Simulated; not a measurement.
## Zone-centre modes in CaBr2

Level of theory: DFT PBE, scalar-relativistic, plane waves, PAW. Cutoff 420 eV, Γ-centred 4×4×6 k-points, Gaussian smearing of 0.05 eV. No spin polarisation.

Reference structure (relaxed at this level; it needn't be the usual structure):

```yaml
crystal:
  lattice:
    - [6.70951, 0.00000, 0.00000]
    - [0.00000, 6.96922, 0.00000]
    - [0.00000, 0.00000, 4.38714]
  atoms:
    - { symbol: Ca, position: [0.00000, 0.00000, 0.00000] }
    - { symbol: Ca, position: [0.50000, 0.50000, 0.50000] }
    - { symbol: Br, position: [0.27560, 0.32894, 0.00000] }
    - { symbol: Br, position: [0.72440, 0.67106, 0.00000] }
    - { symbol: Br, position: [0.77560, 0.17106, 0.50000] }
    - { symbol: Br, position: [0.22440, 0.82894, 0.50000] }
```

Harmonic modes by finite displacements of 0.02 Å, without the LO–TO term.

Q: At this geometry, is the structure stable against these modes?

A: Yes: no mode is imaginary beyond 10 cm⁻¹, and only the three translations lie near zero.

Q: List the wavenumbers in cm⁻¹.

A: 0, 0, 0, 24, 51, 53, 60, 64, 90, 91, 118, 147, 154, 155, 168, 171, 195, 200.

Cost: 1 run of about 2.2 core-minutes, on Arm Neoverse V2 (shared hosts).